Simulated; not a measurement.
# CSO: equation of state with PBEsol

CSO:

```
S O C
1.0
     3.29399    1.90179    2.02352
    -3.29399    1.90179    2.02352
     0.00000   -3.80357    2.02352
S O C
1 1 1
Cartesian
  0.0000 0.0000 3.2842
  0.0000 0.0000 6.0189
  0.0000 0.0000 4.8425
```

The cell comes from a database or a generator and needn't be the stable form of this composition.

```
Program             : unnamed code
Task                : equation of state
Functional          : PBEsol
Potentials or basis : built-in PAW
Cutoff              : 420 eV
Density cutoff      : 1680 eV
k mesh              : 7 × 7 × 7
Occupations         : fermi-dirac, width 0.05 eV
Spin                : no spin polarisation
```

| Item | Value |
| --- | --- |
| Equilibrium volume | 25.10 Å³/atom |
| Bulk modulus at fixed shape and positions | 64 GPa |
| Pressure derivative of the bulk modulus | 3.7 |

Energy against volume, from the lowest point:
```tsv
volume (Å³/atom)	energy (meV/atom)
23.831	13.42
24.338	4.34
24.845	0.00
25.353	0.01
25.860	3.89
26.367	11.39
26.874	22.08
```

All runs of the series together: 16 s on 2 threads of Intel(R) Xeon(R) Platinum 8375C CPU @ 2.90GHz (Ice Lake) (shared host).

Caveat: the cell was scaled at fixed shape and fractional positions, which overstates the stiffness of a crystal with free parameters, most of all of layers and chains.
